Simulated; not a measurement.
# In2Au (Fm-3m): further runs, part 2 of 2

Earlier steps stand in the parts before.

## 3. Relaxation of cell and atoms, revPBE+D3(BJ)

The input, input.yaml:

```yaml
crystal:
  lattice:
    - [0.0, 3.251, 3.251]
    - [3.251, 0.0, 3.251]
    - [3.251, 3.251, 0.0]
  atoms:
    - { symbol: Au, position: [0.0, 0.0, 0.0] }
    - { symbol: In, position: [0.75, 0.75, 0.75] }
    - { symbol: In, position: [0.25, 0.25, 0.25] }
hamiltonian:
  xc: revpbe
  pseudopotentials: { kind: paw }
  dispersion: d3bj
kpoints:
  mp_grid: { grid: [7, 7, 7] }
scf:
  occupations: { method: fermi_dirac, width: 0.05 }
output:
  forces: true
  stress: true
relax:
  f_tol: 0.01
  max_steps: 40
  cell: { stress_tol: 0.05 }
```

Potentials or basis: built-in PAW.

The run is started by

```bash
> dft run input.yaml --threads 2 --pin off --max-ram 5632MiB --backend cpu --events-out ev --progress --plain --runs-dir out
```

It took 2.5 s on 2 threads of Intel Xeon Platinum 8488C (Sapphire Rapids), shared host; peak memory 0.45 GiB.

Results (log left out):

- Free energy: -24369.9727 eV
- Relaxed volume: 23.59 Å³/atom
- Relaxed cell: a = 4.643 Å, b = 4.643 Å, c = 4.643 Å, α = 60.00°, β = 60.00°, γ = 60.00°
- Space group after relaxing (to 0.05 Å): Fm-3m (No. 225)
- Energy gained by relaxing: 3.5 meV/atom
- Ionic steps: 4
- Pressure after relaxing: 0.0 GPa

Step by step:
```csv
step,energy change (eV),largest force (eV/Å),volume (Å³)
1,0.0000,0.0000,68.72
2,-0.0069,0.0000,71.71
3,-0.0098,0.0000,70.77
4,-0.0106,0.0000,70.77
```

Final structure:
```xyz
3
Lattice="0.0000 3.2830 3.2830 3.2830 0.0000 3.2830 3.2830 3.2830 0.0000" Properties=species:S:1:pos:R:3 pbc="T T T"
Au    0.0000    0.0000    0.0000
In    4.9245    4.9245    4.9245
In    1.6415    1.6415    1.6415
```

Caveat: the plane-wave basis is chosen anew once the cell has moved, so the energies of steps on either side of that aren't comparable; the PAW data sets come from PBE, with cores solved anew for the run's functional, which leaves a small shift of forces and pressure.

## 4. Relaxation of cell and atoms, revPBE+D4

input.yaml, as its differences from that of step 3:

```diff
@@ -12,3 +12,3 @@
   pseudopotentials: { kind: paw }
-  dispersion: d3bj
+  dispersion: d4
 kpoints:
```

Potentials or basis: built-in PAW.

The run is started by

```bash
> dft run input.yaml --threads 2 --pin off --max-ram 5632MiB --backend cpu --events-out ev --progress --plain --runs-dir out
```

The log of the run:

```text
Warning: RAYON_NUM_THREADS=2 ignored (pool sized by the plan → 2); use --threads N
Engine: dft, x86_64-unknown-linux-gnu
Pseudopotentials: kind: paw
Pseudopotential: Au, paw, valence charge 19, recommended cutoff 420 eV (normal), Au.paw
Pseudopotential: In, paw, valence charge 13, recommended cutoff 420 eV (normal), In.paw
Functional definition: revPBE
  parameter kappa = 1.245
  parameter beta = 0.06672455060314922
  exchange = pbe_x(kappa = kappa, mu = beta*pi^2/3)
  correlation = pbe_c(beta = beta)
Crystal: 3 atoms, lattice volume = 68.720 Å³
Basis set: ecut = 420 eV, 1363 PW (Γ), exchange–correlation on 64×64×64 points (8 copies of the dense FFT grid, shifted against one another)
Bands: 27, of which v1, the nominal top of the filled ones, is band 23 counted from 1 (22 counted from 0)
Symmetry: 48 space group operations
Space group: Fm-3m (ITA 225), of the structure as read, at distance tolerance 4.1e-5 Å
k-points: 20 of 343
Non-local potential: Au, projectors of the file, l = 0: 3, l = 1: 2, l = 2: 2, l = 3: 1
Non-local potential: In, projectors of the file, l = 0: 2, l = 1: 2, l = 2: 2, l = 3: 2
PAW form: soft (Blöchl's): semilocal exchange-correlation on the pseudo side does not see the compensation charge
[... 77 lines left out ...]
  E_hartree    = 1976.144406
  E_xc         = -660.956668
  E_vxc        = -475.055737  (∫ρ·V_xc dr)
  E_paw        = -18035.500871  (= ΣΔE_a)
  E_vpaw       = -963.863477  (= ΣTr[D̂ρ^β])
  E_aug_tail   = 0.001512  (compensation charges beyond the density's cutoff)
  E_ewald      = -4758.387756
  E_disp       = -1.867447  (pairwise vdW)
  E_core_change = 0.062468  (= ΣΔE_core)
  E_smearing   = -0.012779  (= −TS)
  E_closure    = -0.000000  (closes the sum)
  Σ components = -24369.623750   (vs F -24369.623750, Δ=0.00e0)
--- Forces (eV/Å), atoms counted from 1 ---
  atom   1  Au    -0.00000000    -0.00000000     0.00000000
  atom   2  In    -0.00000000    -0.00000000    -0.00000000
  atom   3  In     0.00000000     0.00000000     0.00000000
  max |Σ_I F_I| component: 6.94e-17 eV/Å
--- Stress (GPa, compression-positive) ---
       -0.008406       0.000000       0.000000
        0.000000      -0.008406       0.000000
        0.000000       0.000000      -0.008406
  P = ⅓ Tr σ = -0.0084 GPa (-0.084 kbar)
--- Relaxed structure (4 steps of the walk, 4 accepted, 1 SCFs on fresh bases) ---
  F+E_penalty+E_count = -24369.62374997 eV   max|allowed force component| = 1.365e-16 eV/Å   (the final SCF, on the basis selected at the relaxed cell)
  cell:  # Å, volume = 72.0471 Å³
    - [2.547686016447795e-34, 3.302646536659493, 3.302646536659493]
    - [3.302646536659493, 2.547686016447788e-35, 3.302646536659493]
    - [3.302646536659493, 3.302646536659493, 7.643058049343385e-35]
  atoms:
    - { symbol: Au, position: [-1.1016437846484085e-34, 1.1777522127627575e-34, 6.817618146797189e-35] }
    - { symbol: In, position: [0.75, 0.75, 0.75] }
    - { symbol: In, position: [0.25, 0.25, 0.25] }
```

It took 3.2 s on 2 threads of Intel Xeon Platinum 8488C (Sapphire Rapids), shared host; peak memory 0.45 GiB.

What came out:

```
Free energy                            : -24369.6237 eV
Relaxed volume                         : 24.02 Å³/atom
Relaxed cell                           : a = 4.671 Å, b = 4.671 Å, c = 4.671 Å, α = 60.00°, β = 60.00°, γ = 60.00°
Space group after relaxing (to 0.05 Å) : Fm-3m (No. 225)
Energy gained by relaxing              : 9.6 meV/atom
Ionic steps                            : 5
Pressure after relaxing                : 0.0 GPa
```

The path:
```tsv
step	energy change (eV)	largest force (eV/Å)	volume (Å³)
1	0.0000	0.0000	68.72
2	-0.0206	0.0000	73.68
3	-0.0275	0.0000	72.15
4	-0.0276	0.0000	72.05
5	-0.0289	0.0000	72.05
```

Final structure:
```yaml
crystal:
  lattice:
    - [0.00000, 3.30265, 3.30265]
    - [3.30265, 0.00000, 3.30265]
    - [3.30265, 3.30265, 0.00000]
  atoms:
    - { symbol: Au, position: [0.00000, 0.00000, 0.00000] }
    - { symbol: In, position: [0.75000, 0.75000, 0.75000] }
    - { symbol: In, position: [0.25000, 0.25000, 0.25000] }
```

Caveat: the plane-wave basis is chosen anew once the cell has moved, so the energies of steps on either side of that aren't comparable; the PAW data sets come from PBE, with cores solved anew for the run's functional, which leaves a small shift of forces and pressure. The run has no spin-orbit coupling, so splittings on Au are missing.

## 5. Relaxation of cell and atoms, BLYP+D3(BJ)

input.yaml, as its differences from that of step 4:

```diff
@@ -10,5 +10,5 @@
 hamiltonian:
-  xc: revpbe
+  xc: blyp
   pseudopotentials: { kind: paw }
-  dispersion: d4
+  dispersion: d3bj
 kpoints:
@@ -20,2 +20,6 @@
   stress: true
+  write_density: true
+  write_potential: true
+  elf: true
+  volumetric_format: npy
 relax:
```

Potentials or basis: built-in PAW.

The run is started by

```bash
> dft run input.yaml --threads 2 --pin off --max-ram 5632MiB --backend cpu --events-out ev --progress --plain --runs-dir out
```

The log of the run:

```text
Warning: RAYON_NUM_THREADS=2 ignored (pool sized by the plan → 2); use --threads N
[... 4 set-up lines as earlier in the session ...]
Functional definition: BLYP
  parameter beta = 0.0042
[... 116 lines left out ...]
  k-point 1: bands = ["-93.8861", "-45.2534", "-45.2534", "-45.2534", "-2.4941", "-2.4941", "-2.3879", "-2.3777", "-2.3777", "-2.1735", "-2.1735", "-2.1688", "-2.0283", "-2.0283", "3.0617", "6.8646", "7.0840", "7.0840", "7.7645", "7.7645", "11.6517", "13.5547", "14.5956", "14.5956", "15.8419", "16.3989", "16.3989"]
  k-point 2: bands = ["-93.8861", "-45.2535", "-45.2534", "-45.2534", "-2.4243", "-2.4243", "-2.3717", "-2.3447", "-2.3447", "-2.2027", "-2.2027", "-2.1952", "-2.1028", "-2.1028", "3.7161", "6.5343", "7.1969", "7.1969", "7.7450", "7.7450", "9.7999", "13.3306", "13.8097", "13.8097", "15.5775", "16.1793", "16.1793"]
  k-point 19: bands = ["-93.8861", "-45.2535", "-45.2535", "-45.2534", "-2.3996", "-2.3922", "-2.3823", "-2.3257", "-2.2685", "-2.2596", "-2.2303", "-2.1881", "-2.1565", "-2.1242", "5.9333", "6.1663", "7.1899", "7.4311", "7.5930", "7.8905", "8.4460", "8.8665", "10.8451", "14.6521", "16.5107", "17.2501", "18.7858"]
--- Relaxed structure (4 steps of the walk, 4 accepted, 1 SCFs on fresh bases) ---
  F+E_penalty+E_count = -24407.15242067 eV   max|allowed force component| = 1.049e-16 eV/Å   (the final SCF, on the basis selected at the relaxed cell)
  cell:  # Å, volume = 73.4864 Å³
    - [-1.0381820517024765e-33, 3.3244952899552054, 3.3244952899552054]
    - [3.3244952899552054, -1.5222423948275576e-33, 3.3244952899552054]
    - [3.3244952899552054, 3.3244952899552054, -1.503134749704199e-33]
  atoms:
    - { symbol: Au, position: [3.3559702829340705e-34, -3.0268527559531015e-34, -2.930174482402441e-34] }
    - { symbol: In, position: [0.7499999999999999, 0.7499999999999999, 0.7499999999999999] }
    - { symbol: In, position: [0.24999999999999997, 0.24999999999999997, 0.24999999999999997] }
```

rho_z.tsv:

```text
# z_ang	rho[e/angstrom^3]
# format = dft-planar-average/11
# lattice	-0.000000000	3.324495290	3.324495290
# lattice	3.324495290	-0.000000000	3.324495290
# lattice	3.324495290	3.324495290	-0.000000000
# sites	3
# site	79	-0.000000000	0.000000000	0.000000000
# site	49	4.986742935	4.986742935	4.986742935
# site	49	1.662247645	1.662247645	1.662247645
0.000000	1.031566e0
0.146923	1.006550e0
0.293847	9.426735e-1
0.440770	8.646981e-1
0.587693	7.981996e-1
0.734617	7.586247e-1
[... 24 lines left out ...]
4.407700	9.426735e-1
4.554623	1.006550e0
```

Run time: 3.7 s. Hardware: 2 threads of Intel Xeon Platinum 8488C (Sapphire Rapids), shared host; peak memory 0.46 GiB.

What came out:

| Property | Result |
| --- | --- |
| Free energy | -24407.1524 eV |
| Relaxed volume | 24.50 Å³/atom |
| Relaxed cell | a = 4.702 Å, b = 4.702 Å, c = 4.702 Å, α = 60.00°, β = 60.00°, γ = 60.00° |
| Space group after relaxing (to 0.05 Å) | Fm-3m (No. 225) |
| Energy gained by relaxing | 22.3 meV/atom |
| Ionic steps | 5 |
| Pressure after relaxing | 0.0 GPa |
| Band gap on the k mesh | none (metal or under the smearing width) |

The path:
```tsv
step	energy change (eV)	largest force (eV/Å)	volume (Å³)
1	0.0000	0.0000	68.72
2	-0.0403	0.0000	76.82
3	-0.0652	0.0000	73.97
4	-0.0658	0.0000	73.49
5	-0.0669	0.0000	73.49
```

Final structure:
```
Au In
1.0
     0.00000    3.32450    3.32450
     3.32450    0.00000    3.32450
     3.32450    3.32450    0.00000
Au In
1 2
Direct
  0.00000 0.00000 0.00000
  0.75000 0.75000 0.75000
  0.25000 0.25000 0.25000
```

Levels at points of the mesh, in eV from the Fermi level:
| k point | band 18 | band 19 | band 20 | band 21 | band 22 | band 23 | band 24 | band 25 | band 26 | band 27 |
| --- | --- | --- | --- | --- | --- | --- | --- | --- | --- | --- |
| (0.00, 0.00, 0.00) | -5.36 | -4.60 | -4.60 | -0.36 | 2.90 | 2.90 | 2.90 | 3.64 | 3.64 | 3.64 |

Caveat: the plane-wave basis is chosen anew once the cell has moved, so the energies of steps on either side of that aren't comparable; pairwise dispersion overbinds metals, which lowers pressure and volume; the PAW data sets come from PBE, with cores solved anew for the run's functional, which leaves a small shift of forces and pressure.

## 6. The runs side by side

```tsv
level	gap on the mesh (eV)	pressure (GPa)	relaxed volume (Å³/atom)
RPBE+D4	none	0.0	24.02
revPBE+D3(BJ)	-	0.0	23.59
revPBE+D4	-	0.0	24.02
BLYP+D3(BJ)	none	0.0	24.50
```

Alike in all rows: task relaxation of cell and atoms; potentials or basis built-in PAW; no spin polarisation; cell relaxed; k mesh 7 × 7 × 7; cutoff (eV) 420; smearing fermi-dirac 0.05 eV.

Caveats: the plane-wave basis is chosen anew once the cell has moved, so the energies of steps on either side of that aren't comparable; the PAW data sets come from PBE, with cores solved anew for the run's functional, which leaves a small shift of forces and pressure; pairwise dispersion overbinds metals, which lowers pressure and volume (some runs).

Absolute energies hang on the potentials; compare differences alone.
